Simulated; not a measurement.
Write a Python script for the program, Python API that makes a comparison of functionals at one structure of SnS, space group F-43m. Settings (first run): PBEsol, PAW, cutoff 450 eV, 6×6×6 k-points, Gaussian smearing of 0.02 eV. The script varies functional: pbesol, blyp, lda.

```
CELL_PARAMETERS angstrom
0.00000 3.26514 3.26514
3.26514 0.00000 3.26514
3.26514 3.26514 0.00000
ATOMIC_POSITIONS crystal
Sn 0.00000 0.00000 0.00000
S 0.75000 0.75000 0.75000
```

The script, `run_xc.py`:
```python
"""One structure of SnS under several functionals."""

from dataclasses import dataclass

import dft as az


@dataclass(frozen=True)
class RunConfig:
    occupations: str = "gaussian"
    width_ev: float = 0.02
    ecut: int = 450


cfg = RunConfig()

xtal = (
    az.Lattice.fcc(6.530284)
    .space_group(216)
    .atom("Sn", (0.0, 0.0, 0.0))
    .atom("S", (0.25, 0.25, 0.25))
    .primitive()
)

calc = (
    xtal.calculation()
    .kpoints(6)  # sampling of the Brillouin zone
    .occupations(cfg.occupations, width=cfg.width_ev)
    .basis(cfg.ecut)  # a bare number is in eV
    .stress()
)

rows = []
for value in ["pbesol", "blyp", "lda"]:
    r = calc.functional(value).run(threads=1, pin="off").report
    rows.append((value, r["free_energy_ev"] / len(r["lattice"]["sites"]), r["n_iterations"], sum(r["stress_gpa"][i][i] for i in range(3)) / 3, r["n_kpoints"]))

print("  functional   F/atom (eV)    iterations       P (GPa)      k-points")
for row in rows:
    print(f"{str(row[0]):>12s}  {row[1]:12.5f}  {row[2]:12d}  {row[3]:12.3f}  {row[4]:12d}")
```

```console
$ python run_xc.py
  functional   F/atom (eV)    iterations       P (GPa)      k-points
      pbesol   -3417.43750             6        -1.766            16
        blyp   -3473.91611             7         1.939            16
         lda   -3374.57923             6        -2.862            16
```

From lowest to highest: LDA (-2.9 GPa), PBEsol (-1.8 GPa) and BLYP (1.9 GPa). At a fixed cell a lower pressure usually means a smaller equilibrium volume, so LDA prefers the smallest cell and BLYP the largest.

What to keep in mind:
- Pressure is positive in compression.
- The structure comes from a database of computed cells and needn't be a stable or known phase.
- Total energies of different functionals can't be compared; pressures, moments and gaps at this one structure can.
- Wall time of the script: 9.4 s on 1 thread of Arm Neoverse N1 (shared host), peak memory 0.37 GiB.
